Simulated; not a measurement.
**Elastic constants of CuI (P6_3mc) under pressure**

```
CELL_PARAMETERS angstrom
4.12974 0.00000 0.00000
-2.06487 3.57646 0.00000
0.00000 0.00000 6.81448
ATOMIC_POSITIONS crystal
Cu 0.33333 0.66667 0.00650
Cu 0.66667 0.33333 0.50650
I 0.33333 0.66667 0.37850
I 0.66667 0.33333 0.87850
```

This is the zero-pressure cell. At each pressure cell and atoms are relaxed in this structure, and the constants are slopes of the stress at strains of ±0.005 with relaxed ions (the coefficients that govern stability under load). Level: LDA, PAW on the program's default frozen-core files (fitted under PBE), scalar-relativistic; k mesh 6×6×4, strains of ±0.005, fixed occupations, cutoff 420 eV. P is the pressure of the relaxed cell, less that of this one.

```csv
P (GPa),V/V₀,C11 (GPa),C12 (GPa),C13 (GPa),C33 (GPa),C44 (GPa)
0.00,1.0000,82.0,46.4,37.9,100.6,15.4
0.98,0.9835,86.6,51.5,42.9,106.3,15.2
1.98,0.9682,91.0,56.5,47.9,112.0,14.8
3.98,0.9414,99.5,66.4,57.8,122.7,14.2
6.98,?,?,?,?,?,?
9.97,0.8800,122.0,94.9,86.8,152.6,11.5
```

**Question.** Does the bulk modulus from the constants agree with the pressure-volume curve?

**Answer.** A third-order Birch-Murnaghan fit to the volumes shown (F against f, f = [(V₀/V)^(2/3) − 1]/2) gives B₀ = 56.6 GPa and B′ = 5.0. Its −V dP/dV stands beside the Reuss value 1/ΣS_ij (i, j ≤ 3):

```csv
P (GPa),from P(V),from the constants
0.00,56.6,56.4
0.98,61.5,61.4
1.98,66.3,66.3
3.98,75.9,75.9
9.97,103.1,103.1
```

**Question.** What are the pressure derivatives at zero pressure?

**Answer.** Slopes at V₀ of quadratic fits in −ln(V/V₀) through the first four rows shown, divided by B₀: dC11/dP = 4.7, dC12/dP = 5.2, dC13/dP = 5.1, dC33/dP = 6.0, dC44/dP = -0.2. The mean slopes up to 2.0 GPa are 4.6, 5.1, 5.0, 5.8, -0.3; curvature and scatter of the constants part the two.

**Question.** Fill the row at 6.98 GPa.

**Answer.** Cubic fits in −ln(V/V₀) through all rows shown give C11 = 111.2, C12 = 80.9, C13 = 72.4, C33 = 138.0, C44 = 12.9 GPa. Computed: V/V₀ = 0.9079, C11 (GPa) = 111.2, C12 (GPa) = 80.8, C13 (GPa) = 72.3, C33 (GPa) = 138.0, C44 (GPa) = 12.9.

**Question.** Does a shear stiffness soften?

**Answer.** C44 goes from 15.4 to 11.5 GPa; (C11 − C12)/2 goes from 17.8 to 13.5 GPa. C44 and (C11 − C12)/2 soften under pressure, though the lattice stays mechanically stable over this range.

Keep in mind: no other phase was computed; many crystals of this kind change structure within this range, and rows or crossings beyond such a change describe a metastable lattice; frozen-core PAW files fitted under PBE, their cores solved anew for the functional of the run; constants at zero field, no piezoelectric stiffening; phonons weren't checked at these pressures.

Wall time of the runs with 4 atoms in the input: LDA relaxation (6 runs), 14 to 68 s each; LDA elastic-constant run (6 runs), 2.9 to 3.3 min each. They ran on one thread of Intel Xeon 6975P-C (Granite Rapids). Launch command: `dft run input.yaml --threads 1 --pin off --max-ram 3072MiB --backend cpu --events-out ev --progress --plain --runs-dir out`. Each time covers all that its run computed. The hosts were shared with other jobs. The program was a development build.
